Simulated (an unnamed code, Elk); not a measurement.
LaHg: density and ELF between two neighbours

```
La Hg
1.0
     3.83700    0.00000    0.00000
     0.00000    3.83700    0.00000
     0.00000    0.00000    3.83700
La Hg
1 1
Direct
  0.50000 0.50000 0.50000
  0.00000 0.00000 0.00000
```

Atom numbers follow the list: La1, Hg2.

The conventional cell has a = 3.837 Å, b = 3.837 Å, c = 3.837 Å, α = 90.00°, β = 90.00°, γ = 90.00°. Around La (atom 1) lie 8 Hg at 3.32 Å. Hg (atom 2) is surrounded by 8 La at 3.32 Å.

The cell is COD entry 1523850, as deposited and not checked against the literature; nothing was relaxed.

Spin–orbit coupling is left out, though it moves levels of the heavy atoms by tenths of an eV or more.

Method: DFT, PBE, all-electron APW+lo, Dirac cores, scalar-relativistic bands (Elk 11.2.3 with local patches).

Numerical set-up: a Γ-centred 9×9×9 k mesh, Fermi–Dirac smearing of 0.0272 eV, R·Kmax = 8 on the mean sphere radius, lmax = 10, no spin polarisation; local orbitals for empty d or f shells were added to the species files; the unnamed code's LAPW agrees with Elk's plain run of this crystal in finding no gap (where the two part, Elk's levels and gaps are left out).

The line runs from the nucleus of Hg2 to its nearest neighbour, La1 or a periodic image of it, 3.323 Å away.

Sphere radii: La 2.80, Hg 2.80 bohr.

The ELF can kink where the line crosses a sphere's surface.

Where is the density lowest on the line, and how low?

0.15 e/Å³, about 1.69 Å from Hg2, where the ELF is 0.14.

The profile (rows next to the minimum left out):

```
x (Å)  density (e/Å³)   ELF
0.113            1100  0.41
0.282             106  0.54
0.451            17.5  0.47
0.620             6.4  0.64
0.788            2.33  0.50
0.957           0.964  0.37
1.126           0.474  0.33
2.140           0.402  0.46
2.309           0.794  0.69
2.478            1.52  0.66
2.647            2.89  0.32
2.816            9.31  0.41
2.985            45.3  0.76
3.154             280  0.58
```

Wall times with 2 atoms in the input: unnamed code, 15 s on one thread of Intel Xeon 6975P-C (Granite Rapids). Each time covers all that its run computed. The hosts were shared, so the times are rough. The unnamed code was a development build.
